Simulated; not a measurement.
Ag2S:

```
CELL_PARAMETERS angstrom
0.00000 3.12399 3.12399
3.12399 0.00000 3.12399
3.12399 3.12399 0.00000
ATOMIC_POSITIONS crystal
Ag 0.25000 0.25000 0.25000
Ag 0.75000 0.75000 0.75000
S 0.00000 0.00000 0.00000
```

The cell is a database's computed one.

| Item | Value |
| --- | --- |
| Program | unnamed code |
| Task | relaxation of cell and atoms |
| Functional | LDA |
| Potentials or basis | built-in PAW |
| Cutoff | 420 eV (not typed: the program's choice for these potentials) |
| k mesh | 7 × 7 × 7 |
| Occupations | fermi-dirac, width 0.05 eV |
| Spin | no spin polarisation |

At the start: volume 20.33 Å³/atom.

Question: How do energy, volume and symmetry change on relaxing?

Answer: It ends after 6 steps and the volume is 18.12 Å³/atom (-10.9 %); space group Fm-3m (No. 225, to 0.05 Å).

The path:
```tsv
step	energy change (eV)	largest force (eV/Å)	volume (Å³)
1	0.0000	0.0000	60.98
2	-0.1684	0.0000	52.49
3	-0.1871	0.0000	54.85
4	-0.1884	0.0000	54.39
5	-0.1885	0.0000	54.35
6	-0.1875	0.0000	54.35
```

Final structure:
```yaml
crystal:
  lattice:
    - [0.00000, 3.00654, 3.00654]
    - [3.00654, 0.00000, 3.00654]
    - [3.00654, 3.00654, 0.00000]
  atoms:
    - { symbol: Ag, position: [0.25000, 0.25000, 0.25000] }
    - { symbol: Ag, position: [0.75000, 0.75000, 0.75000] }
    - { symbol: S, position: [0.00000, 0.00000, 0.00000] }
```

Caveat: the plane-wave basis is chosen anew once the cell has moved, so the energies of steps on either side of that aren't comparable; the PAW data sets come from PBE, with cores solved anew for the run's functional, which leaves a small shift of forces and pressure.

Timing: the LDA cell relaxation behind this (3 atoms in its input) needed 2.7 s of wall time on 2 threads of Intel Xeon Platinum 8488C (Sapphire Rapids), with a peak memory of 0.41 GiB. Launch command: `dft run input.yaml --threads 2 --pin off --max-ram 5632MiB --backend cpu --events-out ev --progress --plain --runs-dir out`. The host was shared, and the program was a development build.
